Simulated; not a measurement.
# YHg: strain energy, fitted

YHg, Pm-3m, a = 3.666 Å. The structure is a COD entry; whether it is the stable form wasn't checked. The program: PBEsol, PAW, 420 eV, Γ-centred 14×14×14 mesh on 2 atoms, Gaussian smearing 0.10 eV; no spin polarisation. Series: biaxial strain in the a-b plane, c and atoms relaxed; x is the strain in per cent. y is the free energy over the unstrained cell, V0 = 24.635 Å³/atom.

```
x (%) y (meV/atom)
 -6.0             ?
 -4.0         18.31
 -2.0          4.99
  0.0          0.00
  2.0          5.57
  4.0         21.07
  6.0         45.49
```

Problem. Fit y = c2 x² + c3 x³ to the other rows, turn c2 into a modulus, and predict the missing energy.

Solution. Least squares on the rows shown. y = 1.2086 x² + 0.011080 x³. In eV per unit strain² c2 is 12.09; M is the biaxial modulus (E = M V0 ε²): 12.09 × 160.2 / (24.635) = 79 GPa. With a term in x⁴ added, the coefficient of x² becomes 1.315, 9 % more, which shows how far this figure hangs on the form. At x = -6.0 the fit asked for gives 41.12 meV/atom. The run gave 37.66 meV/atom, so the fit is 3.46 meV/atom too high, 7.6 % of the span of the series, against an rms of 0.60 meV/atom on the fitted rows. The row lies outside the fitted range. With a term in x⁴ added, a fit to the same known rows predicts 35.91 meV/atom, a smaller miss on the other side.

Spin–orbit coupling is left out, which can shift energies with elements as heavy as these.

Wall time of the runs with 2 atoms in the input, where recorded: PBEsol single point, 4.2 s; PBEsol cell relaxation (6 runs), 45 to 62 s each. They ran on one thread of Arm Neoverse V2. Launch command: `dft run input.yaml --threads 1 --pin off --max-ram 2560MiB --backend cpu --events-out ev --progress --plain --runs-dir out`. The times give a sense of scale, and aren't a controlled comparison. The hosts were shared with other jobs. The program was a development build.
